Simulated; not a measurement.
A plane-wave DFT run (scalar-relativistic PAW potentials unless the input names others): input and command.

```yaml
crystal:
  lattice:
    - [2.8209938603, 0.0, 0.0]
    - [-1.4104969301, 2.4430523469, 0.0]
    - [0.0, 0.0, 4.8506458973]
  atoms:
    - { symbol: Ni, position: [0.0, 0.0, 0.5] }
    - { symbol: O, position: [0.6666666667, 0.3333333333, 0.6941794442] }
    - { symbol: O, position: [0.3333333333, 0.6666666667, 0.3058205558] }
kpoints:
  mp_grid: { grid: [12, 12, 6] }
hamiltonian:
  xc: pbe
  dispersion: d3bj
  pseudopotentials: { kind: nc }
  hubbard: { sites: [{ species: Ni, l: d, u_eff: 8.0 }], double_counting: fll }
scf:
  occupations: { method: gaussian, width: 0.02 }
output:
  forces: true
  eigenvalues: true
  stress: true
```

```bash
dft run input.yaml --threads 1 --pin off --max-ram 2560MiB --backend cpu --events-out ev --progress --plain --runs-dir out
```

Abridged log:
```
Pseudopotentials: kind: nc
Pseudopotential: Ni, nc, valence charge 18, recommended cutoff 1400 eV (normal), Ni.nc.paw
Pseudopotential: O, nc, valence charge 6, recommended cutoff 1240 eV (normal), O.nc.paw
Functional definition: PBE
Crystal: 3 atoms, lattice volume = 33.430 Å³
Basis set: ecut = 1400 eV, 3995 PW (Γ), exchange–correlation on 72×72×120 points (8 copies of the dense FFT grid, shifted against one another)
Bands: 19, of which v1, the nominal top of the filled ones, is band 15 counted from 1 (14 counted from 0)
Symmetry: 12 space group operations
Space group: P-3m1 (ITA 164), of the structure as read, at distance tolerance 3.2e-5 Å
k-points: 100 of 864
Initial density: superposition of atomic densities (chi_scale 0.1, normalization cell, long waves of neutral atoms under a Hubbard term (reshape's long-wave potential 0.23 eV rms, cloud 1.90 Å wide))
Initial wavefunctions: pseudopotential atomic-orbital guess
Functional: x = pbe(κ = 0.804, μ = 0.21951497), c = pbe(β = 0.06672455)
SCF iter   1: F=—  HF=-5563.805795 eV  |F-HF|=—  |Δ(HF+E_count)|=         —  Δρ=4.05e-1  dr2=4.53e1  ethr=3.10e-3  ⟨swp⟩=7.0  Hψ=10289  notcnv=0
SCF iter   2: F=—  HF=-5557.802167 eV  |F-HF|=—  |Δ(HF+E_count)|=    6.00e0  Δρ=2.41e-1  dr2=1.33e1  ethr=3.10e-3  ⟨swp⟩=4.0  Hψ=5643  notcnv=0
SCF iter   3: F=—  HF=-5557.769956 eV  |F-HF|=—  |Δ(HF+E_count)|=   3.22e-2  Δρ=1.07e-1  dr2=1.70e0  ethr=3.10e-3  ⟨swp⟩=3.4  Hψ=5063  notcnv=0
SCF iter   4: F=—  HF=-5558.150732 eV  |F-HF|=—  |Δ(HF+E_count)|=   3.81e-1  Δρ=7.36e-2  dr2=1.41e0  ethr=3.10e-3  ⟨swp⟩=3.4  Hψ=4455  notcnv=0
SCF iter   5: F=—  HF=-5558.006594 eV  |F-HF|=—  |Δ(HF+E_count)|=   1.44e-1  Δρ=2.51e-2  dr2=1.54e-1  ethr=3.10e-3  ⟨swp⟩=2.0  Hψ=3100  notcnv=0
SCF iter   6: F=—  HF=-5557.988651 eV  |F-HF|=—  |Δ(HF+E_count)|=   1.79e-2  Δρ=4.12e-3  dr2=1.76e-3  ethr=5.13e-4  ⟨swp⟩=2.1  Hψ=2401  notcnv=0
SCF iter   7: F=—  HF=-5557.988864 eV  |F-HF|=—  |Δ(HF+E_count)|=   2.13e-4  Δρ=3.19e-3  dr2=2.83e-3  ethr=5.88e-6  ⟨swp⟩=2.1  Hψ=3865  notcnv=0
SCF iter   8: F=—  HF=-5557.988522 eV  |F-HF|=—  |Δ(HF+E_count)|=   3.42e-4  Δρ=1.72e-3  dr2=7.17e-4  ethr=5.88e-6  ⟨swp⟩=2.6  Hψ=2651  notcnv=0
SCF iter   9: F=—  HF=-5557.988462 eV  |F-HF|=—  |Δ(HF+E_count)|=   6.08e-5  Δρ=3.20e-4  dr2=1.70e-5  ethr=2.39e-6  ⟨swp⟩=1.8  Hψ=2582  notcnv=0
SCF iter  10: F=—  HF=-5557.988339 eV  |F-HF|=—  |Δ(HF+E_count)|=   1.22e-4  Δρ=1.05e-4  dr2=8.45e-7  ethr=5.67e-8  ⟨swp⟩=2.3  Hψ=3461  notcnv=0
SCF iter  11: F=—  HF=-5557.988339 eV  |F-HF|=—  |Δ(HF+E_count)|=   1.61e-7  Δρ=5.60e-5  dr2=2.64e-7  ethr=2.82e-9  ⟨swp⟩=1.7  Hψ=2191  notcnv=0
SCF iter  12: F=-5557.988339 eV  HF=-5557.988339 eV  |F-HF|=5.44e-10  |Δ(HF+E_count)|=   6.80e-8  Δρ=4.21e-6  dr2=1.65e-9  ethr=3.33e-10  ⟨swp⟩=5.9  Hψ=9044  notcnv=0
SCF 1 converged in 12 iterations: F = -5557.988339 eV  dr2 = 1.65e-9
SCF converged after 12 iterations
Free energy (F): -5557.988339 eV
Harris-Foulkes:  -5557.988339 eV  (|F-HF|=5.44e-10)
Internal energy: -5557.988339 eV  (E = F + TS)
E sigma→0 (E₀):  -5557.988339 eV
Fermi energy:    6.438205 eV
  E_disp       = -0.431426  (pairwise vdW)
--- Forces (eV/Å), atoms counted from 1 ---
  atom   1  Ni     0.00000000     0.00000000     0.00000000
  atom   2  O      0.00000000     0.00000000     0.23094977
  atom   3  O      0.00000000     0.00000000    -0.23094977
--- Stress (GPa, compression-positive) ---
       -0.747580       0.000000       0.000000
        0.000000      -0.747580       0.000000
        0.000000       0.000000       0.558819
  P = ⅓ Tr σ = -0.3121 GPa (-3.121 kbar)
Occupation matrices written to <dir>
```

Apart from outputs, empty bands and the relaxation, which only the reference makes, the input differs from a reference run on usual settings in hamiltonian.pseudopotentials: not typed → {"kind": "nc"}; hamiltonian.hubbard: not typed → {"sites": [{"species": "Ni", "l": "d", "u_eff": 8.0}], "double_counting": "fll"}; basis.ecutwfc: 420 → not typed. The reference, at the same geometry, ended its own course with pressure -1.58 GPa, largest force 0.001 eV/Å, gap on the mesh 1.04 eV. This run converged in 12 SCF iterations with a total energy on another zero, pressure -0.31 GPa, largest force 0.231 eV/Å, gap on the mesh 1.45 eV.

Time: 11 s on 1 thread of Intel(R) Xeon(R) 6975P-C (Granite Rapids), on a shared host, peak memory 0.75 GiB.